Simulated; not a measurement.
CaGe2 under changes of volume

One of the cells (23.940 Å³/atom); the others are scaled copies at fixed shape and fractional positions:

```
Ge Ca
1.0
     1.98769    1.14759    5.24761
    -1.98769    1.14759    5.24761
     0.00000   -2.29518    5.24761
Ge Ca
2 1
Direct
  0.20148 0.20148 0.20148
  0.79852 0.79852 0.79852
  0.00000 0.00000 0.00000
```

The cell comes from a database or a generator and needn't be the stable form of this composition.

- Program: an electronic-structure code
- Functional: PBE
- Potentials or basis: all-electron LAPW, scalar-relativistic
- Cutoff: 288 eV (chosen from the basis error)
- Basis error allowed: 0.001 eV/atom
- k mesh: 8 × 8 × 8
- Occupations: fermi-dirac, width 0.05 eV
- Spin: no spin polarisation

```csv
volume (Å³/atom),energy over the lowest point (meV/atom),pressure (GPa),largest force (eV/Å)
22.504,30.99,5.4,0.375
22.983,17.24,3.9,0.303
23.461,?,?,?
23.940,2.16,1.3,0.175
24.419,0.00,0.2,0.116
24.898,0.85,-0.8,0.057
25.377,4.37,-1.6,0.001
```

Q: What does the run at 23.461 Å³/atom give?

A: Energy over the lowest point 7.77 meV/atom; pressure 2.5 GPa; largest force 0.237 eV/Å.

Worked out: A Birch-Murnaghan fit of order 3 (a polynomial in V^(-2/3)) to the other rows has its minimum at 24.52 Å³/atom with B0 = V·E''(V) = 51 GPa and B' = 5.0 at fixed shape and positions, which overstates the stiffness. It gives 7.79 meV/atom at 23.461 Å³/atom, against the run's 7.77, and -dE/dV = 2.5 GPa, against 2.5.

Energies are extrapolated to zero smearing.

The runs don't all hold the same shells in valence.

Time and hardware: 7 timed runs behind this (PBE single point; inputs of 3 atoms) needed 37 to 42 s of wall time each (median 40 s), on 2 threads of Arm Neoverse N1. Launch command: `dft run input.yaml --threads 2 --pin off --max-ram 6144MiB --backend cpu --events-out ev --progress --plain --runs-dir out`. The hosts were shared, so the times are rough. The program was a development build.
